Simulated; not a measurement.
**YNi2B2C under changes of volume**

One of the cells (10.886 Å³/atom); the others are scaled copies at fixed shape and fractional positions:

```xyz
6
Lattice="-1.7744 1.7744 5.1863 1.7744 -1.7744 5.1863 1.7744 1.7744 -5.1863" Properties=species:S:1:pos:R:3 pbc="T T T"
Y     0.0000    0.0000    5.1863
Ni    1.7744    0.0000    2.5931
Ni    0.0000    1.7744    2.5931
C     0.0000    0.0000    0.0000
B     0.0000    0.0000    8.8799
B     0.0000    0.0000    1.4926
```

The cell is a database's computed one.

```yaml
Program: an electronic-structure code
Functional: PBEsol
Potentials_or_basis: built-in PAW
Cutoff: "420 eV (not typed: the program's choice for these potentials)"
k_mesh: 11 × 11 × 11
Occupations: fermi-dirac, width 0.05 eV
Spin: collinear spin, ferromagnetic start
Starting_moments: "[0.0, 1.0, 1.0, 0.0, 0.0, 0.0] μB"
```

```csv
volume (Å³/atom),energy over the lowest point (meV/atom),pressure (GPa),largest force (eV/Å)
10.233,6.92,7.2,0.636
10.450,?,?,?
10.668,0.00,-1.7,0.349
10.886,5.04,-5.6,0.217
11.104,15.01,-9.0,0.090
11.321,29.42,-12.1,0.030
11.539,47.81,-14.9,0.145
```

Q: What does the run at 10.450 Å³/atom give?

A: Energy over the lowest point 0.42 meV/atom; pressure 2.5 GPa; largest force 0.489 eV/Å.

Worked out: A Birch-Murnaghan fit of order 3 (a polynomial in V^(-2/3)) to the other rows has its minimum at 10.57 Å³/atom with B0 = V·E''(V) = 205 GPa and B' = 4.1 at fixed shape and positions, which overstates the stiffness. It gives 0.43 meV/atom at 10.450 Å³/atom, against the run's 0.42, and -dE/dV = 2.5 GPa, against 2.5.

Energies are extrapolated to zero smearing.

Caveats: the PAW data sets come from PBE, with cores solved anew for the run's functional, which leaves a small shift of forces and pressure; the starting moments weren't kept.

Run times: 7 timed runs behind this (PBEsol single point; inputs of 6 atoms) needed 12 to 17 s of wall time each (median 16 s), on 2 threads of Intel Xeon 6975P-C (Granite Rapids). Launch command: `dft run input.yaml --threads 2 --pin off --max-ram 5632MiB --backend cpu --events-out ev --progress --plain --runs-dir out`. The hosts were shared with other jobs. The program was a development build.
